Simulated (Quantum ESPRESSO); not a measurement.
TiSe2 under changes of volume

One of the cells (21.671 Å³/atom); the others are scaled copies at fixed shape and fractional positions:

```
Se Ti
1.0
     3.53600    0.00000    0.00000
    -1.76800    3.06227    0.00000
     0.00000    0.00000    6.00400
Se Ti
2 1
Direct
  0.66667 0.33333 0.74480
  0.33333 0.66667 0.25520
  0.00000 0.00000 0.00000
```

| Item | Value |
| --- | --- |
| Program | Quantum ESPRESSO 7.5 |
| Functional | PBE |
| Potentials or basis | PseudoDojo 0.5 SR PBE standard |
| Cutoff | 1170 eV |
| Density cutoff | 4680 eV |
| k mesh | 9 × 9 × 5 |
| Occupations | fermi-dirac, width 0.05 eV |
| Spin | no spin polarisation |

| volume (Å³/atom) | energy over the lowest point (meV/atom) | pressure (GPa) | largest force (eV/Å) |
| --- | --- | --- | --- |
| 20.371 | 36.60 | 7.5 | 0.746 |
| 20.804 | 19.46 | 5.2 | 0.505 |
| 21.237 | 8.00 | 3.3 | 0.281 |
| 21.671 | 1.68 | 1.5 | 0.073 |
| 22.104 | 0.00 | -0.2 | 0.121 |
| 22.538 | 2.50 | -1.6 | 0.302 |
| 22.971 | ? | ? | ? |

What does the run at 22.971 Å³/atom give?

Energy over the lowest point 8.76 meV/atom; pressure -3.0 GPa; largest force 0.470 eV/Å.

Worked out: A Birch-Murnaghan fit of order 3 (a polynomial in V^(-2/3)) to the other rows has its minimum at 22.05 Å³/atom with B0 = V·E''(V) = 80 GPa and B' = 4.2 at fixed shape and positions, which overstates the stiffness. It gives 8.77 meV/atom at 22.971 Å³/atom, against the run's 8.76, and -dE/dV = -3.0 GPa, against -3.0.

Energies are extrapolated to zero smearing.

Caveats: this functional lacks dispersion, which binds the layers, so the pressure and a relaxed spacing across them are unreliable.

Cost: 7 timed runs behind this (PBE single point; inputs of 3 atoms) needed 1.7 to 2.3 min of wall time each (median 1.8 min), on one thread of Arm Neoverse V2. Launch command: `OMP_NUM_THREADS=1 pw.x -in pw.in > pw.out`. The hosts were shared with other jobs.
